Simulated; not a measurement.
Crystal: YAl3.

```
CELL_PARAMETERS angstrom
6.26585 0.00000 0.00000
-3.13292 5.42638 0.00000
0.00000 0.00000 4.59464
ATOMIC_POSITIONS crystal
Y 0.66667 0.33333 0.25000
Y 0.33333 0.66667 0.75000
Al 0.85479 0.14521 0.75000
Al 0.29041 0.14521 0.75000
Al 0.85479 0.70959 0.75000
Al 0.14521 0.85479 0.25000
Al 0.70959 0.85479 0.25000
Al 0.14521 0.29041 0.25000
```

The cell comes from a database or a generator and needn't be the stable form of this composition.

```yaml
Program: an electronic-structure code
Task: single point
Functional: PBE
Potentials_or_basis: built-in PAW
Cutoff: "420 eV (not typed: the program's choice for these potentials)"
k_mesh: 5 × 5 × 6
Occupations: fermi-dirac, width 0.05 eV
Spin: no spin polarisation
```

On this cell: pressure 1.2 GPa; largest force 0.073 eV/Å; band gap on the k mesh none (metal or under the smearing width).

The same run follows on a disturbed copy (atoms moved at random, drawn with an rms of 0.05 Å):

```
CELL_PARAMETERS angstrom
6.26585 0.00000 0.00000
-3.13292 5.42638 0.00000
0.00000 0.00000 4.59464
ATOMIC_POSITIONS crystal
Y 0.66224 0.33024 0.26314
Y 0.33659 0.67263 0.74720
Al 0.86160 0.14612 0.75116
Al 0.29410 0.14556 0.74161
Al 0.84984 0.71087 0.74736
Al 0.14937 0.85681 0.24338
Al 0.71700 0.85272 0.24754
Al 0.14230 0.29075 0.25821
```

Q: What does the disturbed cell give?

A: The energy (extrapolated to zero smearing) moves by +8.0 meV/atom; pressure 1.5 GPa; largest force 0.651 eV/Å; band gap on the k mesh none (metal or under the smearing width).

Forces in eV/Å, atoms in the order of the input:
```
Y    0.274  0.110 -0.580
Y    0.048 -0.186  0.115
Al  -0.267  0.107  0.144
Al  -0.082  0.029  0.397
Al   0.292 -0.154  0.116
Al  -0.021 -0.103  0.081
Al  -0.353  0.040  0.044
Al   0.109  0.157 -0.316
```

Stress tensor (GPa, compression positive):
```
 1.55  0.05 -0.14
 0.05  0.53  0.01
-0.14  0.01  2.36
```

Of two timed runs behind this (PBE single point; inputs of 8 atoms), the shorter took 16 s of wall time and the longer 35 s, on 4 threads of Intel Xeon at 2.5 GHz (Skylake/Cascade Lake). Launch command: `dft run input.yaml --threads 4 --pin off --max-ram 10240MiB --backend cpu --events-out ev --progress --plain --runs-dir out`. The hosts were shared, so the times are rough. The program was a development build.
